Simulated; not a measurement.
# ScPt under strain

The calculation used DFT PBEsol, scalar-relativistic, plane waves, PAW. Settings: 420 eV cutoff, 16×16×16 k-mesh, Gaussian smearing of 0.10 eV, no spin polarisation.

The relaxed crystal:

```
CELL_PARAMETERS angstrom
3.26027 0.00000 0.00000
0.00000 3.26027 0.00000
0.00000 0.00000 3.26027
ATOMIC_POSITIONS crystal
Sc 0.50000 0.50000 0.50000
Pt 0.00000 0.00000 0.00000
```

Deformation: uniaxial strain along c, with the lengths of a and b and the atoms relaxed and the angles held, all within the symmetry that the strain leaves. Energies are extrapolated to zero smearing. On this cell's mesh the reference holds a stress of up to 0.18 GPa.

Spin–orbit coupling is left out, which can shift energies with elements as heavy as these.

(1) Give the structure at -1.0 %.

## Answers

(1)
```
CELL_PARAMETERS angstrom
3.27091 0.00000 0.00000
0.00000 3.27091 0.00000
0.00000 0.00000 3.22767
ATOMIC_POSITIONS crystal
Sc 0.50000 0.50000 0.50000
Pt 0.00000 0.00000 0.00000
```
Space group P4/mmm (123), 0.6 meV/atom over the relaxed crystal.

Wall-clock times with 2 atoms in the input, where recorded: PBEsol single point, 5.2 s; PBEsol cell relaxation (6 runs), 60 to 80 s each. They ran on one thread of Arm Neoverse V1. The times give a sense of scale, and aren't a controlled comparison. The hosts were shared, so the times are rough. The program was a development build.
